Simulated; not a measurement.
AlGaAs2:

```xyz
4
Lattice="2.0057 1.1580 6.5459 -2.0057 1.1580 6.5459 0.0000 -2.3159 6.5459" Properties=species:S:1:pos:R:3 pbc="T T T"
As    0.0000    0.0000    7.3588
As    0.0000    0.0000   17.1860
Ga    0.0000    0.0000    9.8163
Al    0.0000    0.0000    0.0047
```

The cell comes from a database or a generator and needn't be the stable form of this composition.

```yaml
Program: an electronic-structure code
Task: relaxation of cell and atoms
Functional: PBEsol
Dispersion: D3(BJ)
Potentials_or_basis: built-in PAW
Cutoff: "420 eV (not typed: the program's choice for these potentials)"
k_mesh: 8 × 8 × 8
Occupations: fermi-dirac, width 0.05 eV
Spin: no spin polarisation
```

At the start: volume 22.80 Å³/atom.

Q: How do energy, volume and symmetry change on relaxing?

A: It ends after 4 steps and the volume is 22.12 Å³/atom (-3.0 %); space group R3m (No. 160, to 0.05 Å).

The path:
| step | energy change (eV) | largest force (eV/Å) | volume (Å³) |
| --- | --- | --- | --- |
| 1 | 0.0000 | 0.0394 | 91.22 |
| 2 | -0.0191 | 0.0021 | 88.78 |
| 3 | -0.0194 | 0.0024 | 88.48 |
| 4 | -0.0189 | 0.0024 | 88.48 |

Final structure:
```
As Ga Al
1.0
     1.98517    1.14614    6.48133
    -1.98517    1.14614    6.48133
     0.00000   -2.29227    6.48133
As Ga Al
2 1 1
Direct
  0.37489 0.37489 0.37489
  0.87501 0.87501 0.87501
  0.49986 0.49986 0.49986
  0.00024 0.00024 0.00024
```

Caveat: the plane-wave basis is chosen anew once the cell has moved, so the energies of steps on either side of that aren't comparable; the PAW data sets come from PBE, with cores solved anew for the run's functional, which leaves a small shift of forces and pressure.

The PBEsol+D3(BJ) cell relaxation behind this (4 atoms in its input) needed 18 s on 2 threads of Intel Xeon 6975P-C (Granite Rapids), with a peak memory of 0.48 GiB. Command: `dft run input.yaml --threads 2 --pin off --max-ram 5632MiB --backend cpu --events-out ev --progress --plain --runs-dir out`. The host was shared, and the program was a development build.
